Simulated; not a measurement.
# CdO: properties at the relaxed cell, part 2 of 4

This session takes CdO and sets out to fit an equation of state.

DFT PBE, scalar-relativistic, plane waves, PAW. Earlier steps stand in the parts before.

### Step 4. Changing settings: eigensolver.kind davidson

input.yaml

```yaml
crystal:
  lattice:
    - [3.6996768682, 0.0, 0.0]
    - [-1.8498384341, 3.2040141536, 0.0]
    - [0.0, 0.0, 5.8744648591]
  atoms:
    - { symbol: Cd, position: [0.6666666667, 0.3333333333, 0.5001855064] }
    - { symbol: Cd, position: [0.3333333333, 0.6666666667, 1.0001855064] }
    - { symbol: O, position: [0.6666666667, 0.3333333333, 0.8847144936] }
    - { symbol: O, position: [0.3333333333, 0.6666666667, 0.3847144936] }
basis:
  ecutwfc: 420
kpoints:
  mp_grid: { grid: [15, 15, 8] }
hamiltonian:
  xc: pbe
scf:
  occupations: { method: gaussian, width: 0.1 }
  eigensolver: { kind: davidson }
output:
  forces: true
  eigenvalues: true
  stress: true
```

Launch:

```
> dft run input.yaml --threads 1 --pin off --max-ram 2560MiB --backend cpu --events-out ev --progress --plain --runs-dir out
```

What it wrote, shortened:

```text
Warning: RAYON_NUM_THREADS=1 ignored (pool sized by the plan → 1); use --threads N
[...]
Pseudopotentials: kind: paw
Pseudopotential: Cd, paw, valence charge 20, recommended cutoff 420 eV (normal), Cd.paw
Pseudopotential: O, paw, valence charge 6, recommended cutoff 420 eV (normal), O.paw
Functional definition: PBE
[...]
Crystal: 4 atoms, lattice volume = 69.635 Å³
[...]
--- Forces (eV/Å), atoms counted from 1 ---
  atom   1  Cd    -0.00000000     0.00000000     0.00677142
  atom   2  Cd     0.00000000    -0.00000000     0.00677142
  atom   3  O      0.00000000    -0.00000000    -0.00680872
  atom   4  O     -0.00000000     0.00000000    -0.00680872
[...]
--- Stress (GPa, compression-positive) ---
       -2.504712       0.000000      -0.000000
        0.000000      -2.504712       0.000000
       -0.000000       0.000000      -2.552420
  P = ⅓ Tr σ = -2.5206 GPa (-25.206 kbar)
--- Band table (eV; the first three rows and the last of 135) ---
[...]
```

Run time: 64 s. Hardware: 1 thread of Arm Neoverse N1, shared host; peak memory 0.4 GiB.

| run | ending | energy change | pressure (GPa) | gap (eV) | force (eV/Å) | cycles | time |
| --- | --- | --- | --- | --- | --- | --- | --- |
| step 3 | converged | 0 | -2.5 | 0.00 | 0.01 | - | 2.8 min |
| variant | converged | 0.0 meV/atom | -2.5 | 0.00 | 0.01 | 6 | 64 s |

With the changed solver the energy agrees within 0.5 meV/atom.

### Step 5. Point at V/V0 = 0.94

input.yaml

```yaml
crystal:
  lattice:
    - [3.6100487444, 0.0, 0.0]
    - [-1.8050243722, 3.1263939215, 0.0]
    - [0.0, 0.0, 5.6306741546]
  atoms:
    - { symbol: Cd, position: [0.6666666667, 0.3333333333, 0.4972196303] }
    - { symbol: Cd, position: [0.3333333333, 0.6666666667, 0.9972196303] }
    - { symbol: O, position: [0.6666666667, 0.3333333333, 0.8876803697] }
    - { symbol: O, position: [0.3333333333, 0.6666666667, 0.3876803697] }
basis:
  ecutwfc: 420
kpoints:
  mp_grid: { grid: [15, 15, 8] }
hamiltonian:
  xc: pbe
scf:
  occupations: { method: gaussian, width: 0.1 }
output:
  forces: true
  stress: true
  eigenvalues: true
relax:
  adjacent_minimum: "off"
  f_tol: 0.01
  max_steps: 30
  cell: { stress_tol: 0.1, fix: [volume] }
```

Launch:

```
> dft run input.yaml --threads 1 --pin off --max-ram 2560MiB --backend cpu --events-out ev --progress --plain --runs-dir out
```

What it wrote:

```text
Warning: RAYON_NUM_THREADS=1 ignored (pool sized by the plan → 1); use --threads N
[... 9 set-up lines as earlier in the session ...]
Crystal: 4 atoms, lattice volume = 63.550 Å³
Basis set: ecut = 420 eV, 1231 PW (Γ), exchange–correlation on 50×50×80 points (8 copies of the dense FFT grid, shifted against one another)
Bands: 32, of which v1, the nominal top of the filled ones, is band 26 counted from 1 (25 counted from 0)
[... 2 set-up lines as earlier in the session ...]
k-points: 135 of 1800 (time reversal used)
[... 8 set-up lines as earlier in the session ...]
SCF iter   1: F=—  HF=-17642.791997 eV  |F-HF|=—  |Δ(HF+E_count)|=         —  Δρ=1.31e-3  dr2=5.42e-4  ethr=1.77e-3  ⟨swp⟩=5.3  Hψ=15721  notcnv=0  defer=14
preconditioner: auto → Resta (q_TF=auto, 2.639 Å⁻¹)  ε∞=5.3  [insulator: Δε(μ)=0.406 eV  Ē_g=13.503 eV  σ=0.100 eV  W_gap=0.90  n_scr=22 (ndim 8)  ℏωp=27.9 eV  f_vac=0.119  D(μ)=0.03/eV (n_scr^D=0)  ε∞_Penn≈5.3]
SCF iter   2: F=—  HF=-17642.794055 eV  |F-HF|=—  |Δ(HF+E_count)|=   2.06e-3  Δρ=6.11e-4  dr2=1.56e-4  ethr=1.04e-6  ⟨swp⟩=2.5  Hψ=9357  notcnv=0  defer=18
SCF iter   3: F=—  HF=-17642.794117 eV  |F-HF|=—  |Δ(HF+E_count)|=   6.20e-5  Δρ=3.04e-4  dr2=2.98e-5  ethr=3.01e-7  ⟨swp⟩=2.0  Hψ=5245  notcnv=0  defer=18
SCF iter   4: F=—  HF=-17642.794078 eV  |F-HF|=—  |Δ(HF+E_count)|=   3.91e-5  Δρ=9.72e-5  dr2=5.04e-6  ethr=5.73e-8  ⟨swp⟩=2.0  Hψ=6491  notcnv=0  defer=18
SCF iter   5: F=—  HF=-17642.794081 eV  |F-HF|=—  |Δ(HF+E_count)|=   3.01e-6  Δρ=2.04e-5  dr2=3.33e-7  ethr=9.69e-9  ⟨swp⟩=2.2  Hψ=6148  notcnv=0  defer=18
SCF iter   6: F=-17642.794081 eV  HF=-17642.794081 eV  |F-HF|=2.65e-8  |Δ(HF+E_count)|=   2.40e-7  Δρ=1.17e-5  dr2=6.29e-8  ethr=1.92e-10  ⟨swp⟩=7.3  Hψ=17966  notcnv=0
SCF 1 converged in 6 iterations: F = -17642.794081 eV  dr2 = 6.29e-8
relax step   1: F+E_penalty+E_count = -17642.79408082 eV  Δ(F+E_penalty+E_count) = +0.000e0 eV  max|allowed force component| = 1.580e-2 eV/Å  Δτ_max = 0.0000 Å  P = +6.497 GPa  Ω = 63.550 Å³  fix = [volume]  reactions: volume +6.497 GPa  (6 SCF iters, dr2 threshold 1.00e-7 eV, accepted)
Basis set: ecut = 420 eV, 1243 PW (Γ), exchange–correlation on 50×50×80 points (8 copies of the dense FFT grid, shifted against one another)
[... 2 set-up lines as earlier in the session ...]
iter 1 solved again at ethr=1.77e-7 eV; its pass at ethr=3.10e-3 eV (dr2=9.20e-5 eV) is discarded
SCF iter   1: F=—  HF=-17642.794683 eV  |F-HF|=—  |Δ(HF+E_count)|=         —  Δρ=5.24e-4  dr2=8.56e-5  ethr=1.77e-7  ⟨swp⟩=2.2  Hψ=19534  notcnv=0
preconditioner: auto → Resta (q_TF=auto, 2.639 Å⁻¹)  ε∞=5.3  [insulator: Δε(μ)=0.404 eV  Ē_g=13.498 eV  σ=0.100 eV  W_gap=0.90  n_scr=22 (ndim 8)  ℏωp=27.9 eV  f_vac=0.120  D(μ)=0.03/eV (n_scr^D=0)  ε∞_Penn≈5.3]
SCF iter   2: F=—  HF=-17642.794554 eV  |F-HF|=—  |Δ(HF+E_count)|=   1.29e-4  Δρ=2.65e-4  dr2=2.09e-5  ethr=1.65e-7  ⟨swp⟩=2.2  Hψ=6511  notcnv=0
SCF iter   3: F=—  HF=-17642.794551 eV  |F-HF|=—  |Δ(HF+E_count)|=   2.57e-6  Δρ=5.42e-5  dr2=1.41e-6  ethr=4.02e-8  ⟨swp⟩=2.0  Hψ=6167  notcnv=0
SCF iter   4: F=—  HF=-17642.794551 eV  |F-HF|=—  |Δ(HF+E_count)|=   1.40e-7  Δρ=2.79e-5  dr2=4.45e-7  ethr=2.70e-9  ⟨swp⟩=2.0  Hψ=6751  notcnv=0
SCF iter   5: F=-17642.794551 eV  HF=-17642.794551 eV  |F-HF|=4.04e-9  |Δ(HF+E_count)|=   2.06e-8  Δρ=1.08e-5  dr2=6.88e-8  ethr=2.33e-10  ⟨swp⟩=2.9  Hψ=13655  notcnv=0
SCF 2 converged in 5 iterations: F = -17642.794551 eV  dr2 = 6.88e-8
relax step   2: F+E_penalty+E_count = -17642.79455129 eV  Δ(F+E_penalty+E_count) = -4.705e-4 eV  max|allowed force component| = 2.603e-2 eV/Å  Δτ_max = 0.0029 Å  P = +6.451 GPa  Ω = 63.550 Å³  energy of the carried Pulay correction = +5.570e-17 eV  fix = [volume]  reactions: volume +6.451 GPa  (5 SCF iters, dr2 threshold 1.21e-7 eV, accepted)
iter 1 solved again at ethr=4.47e-6 eV; its pass at ethr=3.10e-3 eV (dr2=2.32e-3 eV) is discarded
SCF iter   1: F=—  HF=-17642.796635 eV  |F-HF|=—  |Δ(HF+E_count)|=         —  Δρ=2.76e-3  dr2=2.35e-3  ethr=4.47e-6  ⟨swp⟩=2.0  Hψ=22114  notcnv=0
preconditioner: auto → Resta (q_TF=auto, 2.639 Å⁻¹)  ε∞=5.3  [insulator: Δε(μ)=0.404 eV  Ē_g=13.488 eV  σ=0.100 eV  W_gap=0.90  n_scr=22 (ndim 8)  ℏωp=27.9 eV  f_vac=0.122  D(μ)=0.03/eV (n_scr^D=0)  ε∞_Penn≈5.3]
SCF iter   2: F=—  HF=-17642.796124 eV  |F-HF|=—  |Δ(HF+E_count)|=   5.11e-4  Δρ=1.39e-3  dr2=5.64e-4  ethr=4.47e-6  ⟨swp⟩=2.0  Hψ=6410  notcnv=0
SCF iter   3: F=—  HF=-17642.796051 eV  |F-HF|=—  |Δ(HF+E_count)|=   7.31e-5  Δρ=3.14e-4  dr2=4.54e-5  ethr=1.09e-6  ⟨swp⟩=2.0  Hψ=6316  notcnv=0
SCF iter   4: F=—  HF=-17642.795935 eV  |F-HF|=—  |Δ(HF+E_count)|=   1.16e-4  Δρ=1.37e-4  dr2=1.04e-5  ethr=8.74e-8  ⟨swp⟩=2.0  Hψ=6751  notcnv=0
SCF iter   5: F=—  HF=-17642.795926 eV  |F-HF|=—  |Δ(HF+E_count)|=   8.58e-6  Δρ=6.02e-5  dr2=1.97e-6  ethr=2.00e-8  ⟨swp⟩=2.3  Hψ=6758  notcnv=0
SCF iter   6: F=—  HF=-17642.795927 eV  |F-HF|=—  |Δ(HF+E_count)|=   6.68e-7  Δρ=1.94e-5  dr2=2.08e-7  ethr=3.79e-9  ⟨swp⟩=2.3  Hψ=7001  notcnv=0
SCF iter   7: F=-17642.795927 eV  HF=-17642.795927 eV  |F-HF|=1.07e-8  |Δ(HF+E_count)|=   5.38e-8  Δρ=3.00e-6  dr2=6.57e-9  ethr=8.15e-11  ⟨swp⟩=4.0  Hψ=14036  notcnv=0
SCF 3 converged in 7 iterations: F = -17642.795927 eV  dr2 = 6.57e-9
relax step   3: F+E_penalty+E_count = -17642.79592689 eV  Δ(F+E_penalty+E_count) = -1.376e-3 eV  max|allowed force component| = 4.770e-2 eV/Å  Δτ_max = 0.0157 Å  P = +6.186 GPa  Ω = 63.550 Å³  energy of the carried Pulay correction = +1.114e-16 eV  fix = [volume]  reactions: volume +6.186 GPa  (7 SCF iters, dr2 threshold 4.24e-8 eV, accepted)
[... from here on, the SCF cycles and remarks between the steps are left out ...]
relax step   4: F+E_penalty+E_count = -17642.79695082 eV  Δ(F+E_penalty+E_count) = -1.024e-3 eV  max|allowed force component| = 1.449e-3 eV/Å  Δτ_max = 0.0169 Å  P = +5.909 GPa  Ω = 63.550 Å³  energy of the carried Pulay correction = +1.114e-16 eV  fix = [volume]  reactions: volume +5.909 GPa  (6 SCF iters, dr2 threshold 2.59e-7 eV, accepted)
relax step   5: F+E_penalty+E_count = -17642.79725038 eV  Δ(F+E_penalty+E_count) = -2.996e-4 eV  max|allowed force component| = 4.295e-3 eV/Å  Δτ_max = 0.0123 Å  P = +5.637 GPa  Ω = 63.550 Å³  energy of the carried Pulay correction = +1.671e-16 eV  fix = [volume]  reactions: volume +5.637 GPa  (9 SCF iters, accepted)
relax step   6: F+E_penalty+E_count = -17642.79741820 eV  Δ(F+E_penalty+E_count) = -1.678e-4 eV  max|allowed force component| = 5.562e-3 eV/Å  Δτ_max = 0.0132 Å  P = +5.321 GPa  Ω = 63.550 Å³  energy of the carried Pulay correction = +1.058e-15 eV  fix = [volume]  reactions: volume +5.321 GPa  (9 SCF iters, accepted)
relax step   7: F+E_penalty+E_count = -17642.79789787 eV  Δ(F+E_penalty+E_count) = -4.797e-4 eV  max|allowed force component| = 1.475e-2 eV/Å  Δτ_max = 0.0265 Å  P = +4.615 GPa  Ω = 63.550 Å³  energy of the carried Pulay correction = +1.532e-14 eV  fix = [volume]  reactions: volume +4.615 GPa  (9 SCF iters, accepted)
relax step   8: F+E_penalty+E_count = -17642.80720806 eV  Δ(F+E_penalty+E_count) = -9.310e-3 eV  max|allowed force component| = 1.071e-1 eV/Å  Δτ_max = 0.0756 Å  P = +2.251 GPa  Ω = 63.550 Å³  energy of the carried Pulay correction = +1.114e-16 eV  fix = [volume]  reactions: volume +2.251 GPa  (8 SCF iters, dr2 threshold 1.36e-8 eV, accepted)
relax step   9: F+E_penalty+E_count = -17642.84144383 eV  Δ(F+E_penalty+E_count) = -3.424e-2 eV  max|allowed force component| = 1.079e-1 eV/Å  Δτ_max = 0.1093 Å  P = -0.372 GPa  Ω = 63.550 Å³  energy of the carried Pulay correction = +5.570e-17 eV  fix = [volume]  reactions: volume -0.372 GPa  (7 SCF iters, dr2 threshold 4.00e-7 eV, accepted)
relax step  10: F+E_penalty+E_count = -17642.84949368 eV  Δ(F+E_penalty+E_count) = -8.050e-3 eV  max|allowed force component| = 5.192e-4 eV/Å  Δτ_max = 0.0358 Å  P = -0.363 GPa  Ω = 63.550 Å³  energy of the carried Pulay correction = +1.114e-16 eV  fix = [volume]  reactions: volume -0.363 GPa  (6 SCF iters, dr2 threshold 4.00e-7 eV, accepted)
relax step  11: F+E_penalty+E_count = -17642.87906842 eV  Δ(F+E_penalty+E_count) = -2.957e-2 eV  max|allowed force component| = 4.725e-4 eV/Å  Δτ_max = 0.0000 Å  P = +0.234 GPa  Ω = 63.550 Å³  fix = [volume]  reactions: volume +0.234 GPa  stress off target by 7.70e-1 GPa on what of the cell is left free  SCF on the basis re-selected at this cell (its energy is not comparable with the rows above)  (7 SCF iters)
basis re-selected at this cell: Δ(F+E_penalty+E_count) = -2.957e-2 eV, ΔP = +0.597 GPa vs the last step (what re-selecting the basis moved, of the pressure what is left beyond the Pulay correction that the steps carried, after the strain that the cell walked since its last selection, with what the two solves' SCF thresholds leave and, on support functions, any second-order correction that the steps lacked; it is no measure of the basis error at this ecutwfc). The dense FFT grid was sized anew with the basis: this SCF ran on 27×27×36 points, the steps before it on 25×25×40, so part of this shift can come from that change (see relax.cell in the input reference). This SCF's stress stands 7.70e-1 GPa from its target on what of the cell is left free (relax.cell.stress_tol is 1.00e-1 GPa) and its largest allowed force component is 4.73e-4 eV/Å (relax.f_tol is 1.00e-2 eV/Å): not within both, so this SCF does not close the relaxation
Basis set: ecut = 420 eV, 1265 PW (Γ), exchange–correlation on 54×54×72 points (8 copies of the dense FFT grid, shifted against one another)
iter 1 solved again at ethr=4.08e-7 eV; its pass at ethr=3.10e-3 eV (dr2=2.12e-4 eV) is discarded
SCF iter   1: F=—  HF=-17642.881699 eV  |F-HF|=—  |Δ(HF+E_count)|=         —  Δρ=1.04e-3  dr2=1.50e-4  ethr=4.08e-7  ⟨swp⟩=2.0  Hψ=22878  notcnv=0
preconditioner: auto → Resta (q_TF=auto, 2.639 Å⁻¹)  ε∞=5.4  [insulator: Δε(μ)=0.329 eV  Ē_g=13.369 eV  σ=0.100 eV  W_gap=0.95  n_scr=22 (ndim 8)  ℏωp=27.9 eV  f_vac=0.144  D(μ)=0.04/eV (n_scr^D=0)  ε∞_Penn≈5.4]
SCF iter   2: F=—  HF=-17642.881593 eV  |F-HF|=—  |Δ(HF+E_count)|=   1.05e-4  Δρ=5.13e-4  dr2=3.48e-5  ethr=2.88e-7  ⟨swp⟩=1.9  Hψ=5556  notcnv=0
SCF iter   3: F=—  HF=-17642.881586 eV  |F-HF|=—  |Δ(HF+E_count)|=   7.43e-6  Δρ=1.34e-4  dr2=9.46e-6  ethr=6.69e-8  ⟨swp⟩=2.0  Hψ=6751  notcnv=0
SCF iter   4: F=—  HF=-17642.881584 eV  |F-HF|=—  |Δ(HF+E_count)|=   1.44e-6  Δρ=2.38e-5  dr2=4.99e-7  ethr=1.82e-8  ⟨swp⟩=2.0  Hψ=6321  notcnv=0
SCF iter   5: F=-17642.881585 eV  HF=-17642.881585 eV  |F-HF|=3.90e-8  |Δ(HF+E_count)|=   7.42e-7  Δρ=7.07e-6  dr2=4.90e-8  ethr=7.69e-10  ⟨swp⟩=5.0  Hψ=16232  notcnv=0
SCF 12 converged in 5 iterations: F = -17642.881585 eV  dr2 = 4.90e-8
relax step  12: F+E_penalty+E_count = -17642.88158523 eV  Δ(F+E_penalty+E_count) = -2.517e-3 eV  max|allowed force component| = 6.351e-4 eV/Å  Δτ_max = 0.0000 Å  P = +0.155 GPa  Ω = 63.550 Å³  energy of the carried Pulay correction = +8.323e-5 eV  fix = [volume]  reactions: volume +0.155 GPa  (5 SCF iters, dr2 threshold 4.00e-7 eV, accepted)
iter 1 solved again at ethr=5.53e-8 eV; its pass at ethr=3.10e-3 eV (dr2=2.87e-5 eV) is discarded
SCF iter   1: F=—  HF=-17642.881629 eV  |F-HF|=—  |Δ(HF+E_count)|=         —  Δρ=8.39e-5  dr2=3.98e-7  ethr=5.53e-8  ⟨swp⟩=3.0  Hψ=26616  notcnv=0
preconditioner: auto → Resta (q_TF=auto, 2.639 Å⁻¹)  ε∞=5.4  [insulator: Δε(μ)=0.331 eV  Ē_g=13.368 eV  σ=0.100 eV  W_gap=0.95  n_scr=22 (ndim 8)  ℏωp=27.9 eV  f_vac=0.143  D(μ)=0.04/eV (n_scr^D=0)  ε∞_Penn≈5.4]
SCF iter   2: F=—  HF=-17642.881607 eV  |F-HF|=—  |Δ(HF+E_count)|=   2.22e-5  Δρ=4.30e-5  dr2=1.18e-7  ethr=7.64e-10  ⟨swp⟩=2.6  Hψ=7175  notcnv=0
SCF iter   3: F=—  HF=-17642.881619 eV  |F-HF|=—  |Δ(HF+E_count)|=   1.20e-5  Δρ=5.47e-6  dr2=1.14e-8  ethr=2.27e-10  ⟨swp⟩=2.0  Hψ=6753  notcnv=0
Step cancelled. What follows is not a result of the run: it is the report of the last solve that finished, which converged after 5 SCF iterations.
Free energy (F): -17642.881585 eV
Harris-Foulkes:  -17642.881585 eV  (|F-HF|=3.90e-8)
Internal energy: -17642.881391 eV  (E = F + TS)
E sigma→0 (E₀):  -17642.881488 eV
Entropy (-TS):   -0.000194 eV (-0.049 meV/atom)
Fermi energy:    9.372333 eV
--- Per-component energies (eV) ---
  E_band       = -870.431594
  E_kinetic    = 1356.939575
  E_local      = -7228.629683  (includes V_loc(G=0)·N_el)
  E_nonlocal   = 166.996789
  E_hartree    = 3309.956039
  E_xc         = -499.347592
  E_vxc        = -629.293539  (∫ρ·V_xc dr)
  E_paw        = -8485.412684  (= ΣΔE_a)
  E_vpaw       = -1156.375354  (= ΣTr[D̂ρ^β])
  E_aug_tail   = 0.004730  (compensation charges beyond the density's cutoff)
  E_ewald      = -6263.388565
  E_smearing   = -0.000194  (= −TS)
  E_closure    = -0.000000  (closes the sum)
  Σ components = -17642.881585   (vs F -17642.881585, Δ=0.00e0)
--- Forces (eV/Å), atoms counted from 1 ---
  atom   1  Cd     0.00000000     0.00000000    -0.00063045
  atom   2  Cd    -0.00000000    -0.00000000    -0.00063045
  atom   3  O     -0.00000000    -0.00000000     0.00063976
  atom   4  O      0.00000000     0.00000000     0.00063976
  max |Σ_I F_I| component: 1.86e-5 eV/Å
--- Stress (GPa, compression-positive) ---
       -0.243943      -0.000000       0.000000
       -0.000000      -0.243943       0.000000
       -0.000000       0.000000      -0.333958
  P = ⅓ Tr σ = -0.2739 GPa (-2.739 kbar)
--- Band table (eV; the first three rows and the last of 135) ---
  k-point 0: bands = ["-90.9693", "-90.9681", "-52.0686", "-52.0645", "-52.0645", "-52.0596", "-52.0596", "-52.0549", "-7.5540", "-7.0644", "2.3526", "2.3526", "2.3644", "2.3644", "2.7897", "2.7897", "3.0959", "3.3050", "3.3050", "3.7230", "5.6684", "8.2347", "8.3831", "8.3831", "9.0294", "9.0294", "9.0565", "13.4280", "17.4632", "19.4422", "19.4422", "20.5489"]
  k-point 1: bands = ["-90.9692", "-90.9682", "-52.0681", "-52.0643", "-52.0643", "-52.0598", "-52.0598", "-52.0554", "-7.5264", "-7.0722", "2.3166", "2.3166", "2.3430", "2.3430", "2.8448", "2.8448", "3.0236", "3.3049", "3.3049", "3.5030", "5.8867", "7.8618", "8.4220", "8.4220", "9.0200", "9.0200", "9.6357", "13.4555", "17.5355", "19.3903", "19.3903", "20.3628"]
  k-point 2: bands = ["-90.9691", "-90.9683", "-52.0666", "-52.0638", "-52.0638", "-52.0603", "-52.0603", "-52.0569", "-7.4508", "-7.0999", "2.2529", "2.2529", "2.2916", "2.2916", "2.8510", "2.9630", "2.9630", "3.0958", "3.2962", "3.2962", "6.2953", "7.4426", "8.5267", "8.5267", "8.9858", "8.9858", "10.6069", "13.4358", "17.8649", "19.2819", "19.2819", "19.9540"]
  k-point 134: bands = ["-90.9687", "-90.9687", "-52.0678", "-52.0678", "-52.0629", "-52.0629", "-52.0570", "-52.0570", "-7.0769", "-7.0769", "2.2797", "2.2797", "2.7809", "2.7809", "2.8152", "2.8152", "2.9768", "2.9768", "3.4116", "3.4116", "5.8480", "5.8480", "6.8992", "6.8992", "9.2552", "9.2552", "16.0465", "16.0465", "16.1561", "16.1561", "16.3814", "16.3814"]
End of that report.
Error: SIGTERM received: cancelled by the caller after 3 completed SCF iterations
```

Run time: 9.7 min. Hardware: 1 thread of Arm Neoverse N1, shared host.

It was stopped at the time limit.

### Step 6. Point at V/V0 = 1.06

input.yaml

```yaml
crystal:
  lattice:
    - [3.7352528667, 0.0, 0.0]
    - [-1.8676264334, 3.2348238721, 0.0]
    - [0.0, 0.0, 5.9309535635]
  atoms:
    - { symbol: Cd, position: [0.6666666667, 0.3333333333, 0.5001855064] }
    - { symbol: Cd, position: [0.3333333333, 0.6666666667, 1.0001855064] }
    - { symbol: O, position: [0.6666666667, 0.3333333333, 0.8847144936] }
    - { symbol: O, position: [0.3333333333, 0.6666666667, 0.3847144936] }
basis:
  ecutwfc: 420
kpoints:
  mp_grid: { grid: [15, 15, 8] }
hamiltonian:
  xc: pbe
scf:
  occupations: { method: gaussian, width: 0.1 }
output:
  forces: true
  stress: true
  eigenvalues: true
relax:
  adjacent_minimum: "off"
  f_tol: 0.01
  max_steps: 30
  cell: { stress_tol: 0.1, fix: [volume] }
```

Launch:

```
> dft run input.yaml --threads 1 --pin off --max-ram 2560MiB --backend cpu --events-out ev --progress --plain --runs-dir out
```

What it wrote, shortened:

```text
[...]
relax step   4: F+E_penalty+E_count = -17642.80903205 eV  Δ(F+E_penalty+E_count) = -3.705e-5 eV  max|allowed force component| = 3.388e-3 eV/Å  Δτ_max = 0.0000 Å  P = -4.661 GPa  Ω = 71.663 Å³  fix = [volume]  reactions: volume -4.661 GPa  stress off target by 1.58e-2 GPa on what of the [...]
SCF converged after 5 iterations
Free energy (F): -17642.809032 eV
[...]
E sigma→0 (E₀):  -17642.808938 eV
[...]
    - [-1.8650722990254744, 3.2303999816437594, 1.4197719192856392e-19]
    - [-3.207163379371797e-19, 7.514530363044466e-20, 5.947209045674218]
  atoms:
    - { symbol: Cd, position: [0.6666666666666667, 0.33333333333333337, 0.5009211800364601] }
    - { symbol: Cd, position: [0.33333333333333337, 0.6666666666666667, 1.0009211800364604] }
    - { symbol: O, position: [0.6666666666666667, 0.33333333333333337, 0.8839788199635399] }
    - { symbol: O, position: [0.33333333333333337, 0.6666666666666667, 0.38397881996354] }
```

Run time: 2.9 min. Hardware: 1 thread of Arm Neoverse N1, shared host; peak memory 0.49 GiB.

### Step 7. Variant: mp_grid.grid [10, 10, 5]

input.yaml

```yaml
crystal:
  lattice:
    - [3.730144598, 0.0, 0.0]
    - [-1.865072299, 3.2303999816, 0.0]
    - [0.0, 0.0, 5.9472090457]
  atoms:
    - { symbol: Cd, position: [0.6666666667, 0.3333333333, 0.50092118] }
    - { symbol: Cd, position: [0.3333333333, 0.6666666667, 1.00092118] }
    - { symbol: O, position: [0.6666666667, 0.3333333333, 0.88397882] }
    - { symbol: O, position: [0.3333333333, 0.6666666667, 0.38397882] }
basis:
  ecutwfc: 420
kpoints:
  mp_grid: { grid: [10, 10, 5] }
hamiltonian:
  xc: pbe
scf:
  occupations: { method: gaussian, width: 0.1 }
output:
  forces: true
  eigenvalues: true
  stress: true
```

Launch:

```
> dft run input.yaml --threads 1 --pin off --max-ram 2560MiB --backend cpu --events-out ev --progress --plain --runs-dir out
```

What it wrote, shortened:

```text
Warning: RAYON_NUM_THREADS=1 ignored (pool sized by the plan → 1); use --threads N
[...]
[... 4 set-up lines as earlier in the session ...]
[...]
Crystal: 4 atoms, lattice volume = 71.663 Å³
[...]
--- Forces (eV/Å), atoms counted from 1 ---
  atom   1  Cd     0.00000000     0.00000000     0.00330265
  atom   2  Cd     0.00000000    -0.00000000     0.00330265
  atom   3  O      0.00000000     0.00000000    -0.00330270
  atom   4  O      0.00000000     0.00000000    -0.00330270
[...]
--- Stress (GPa, compression-positive) ---
       -4.653462      -0.000000       0.000000
        0.000000      -4.653462      -0.000000
        0.000000       0.000000      -4.674163
  P = ⅓ Tr σ = -4.6604 GPa (-46.604 kbar)
--- Band table (eV; the first three rows and the last of 42) ---
[...]
```

Wall time 11 s (1 thread of Arm Neoverse N1, shared host); peak memory 0.33 GiB.

| run | ending | energy change | pressure (GPa) | gap (eV) | force (eV/Å) | cycles | time |
| --- | --- | --- | --- | --- | --- | --- | --- |
| step 6 | converged | 0 | -4.7 | 0.00 | 0.00 | - | 2.9 min |
| variant | converged | 0.0 meV/atom | -4.7 | 0.00 | 0.00 | 6 | 11 s |

Changing the k-point mesh hardly moves the energy: 0.0 meV/atom.

(Continued in part 3 of 4.)
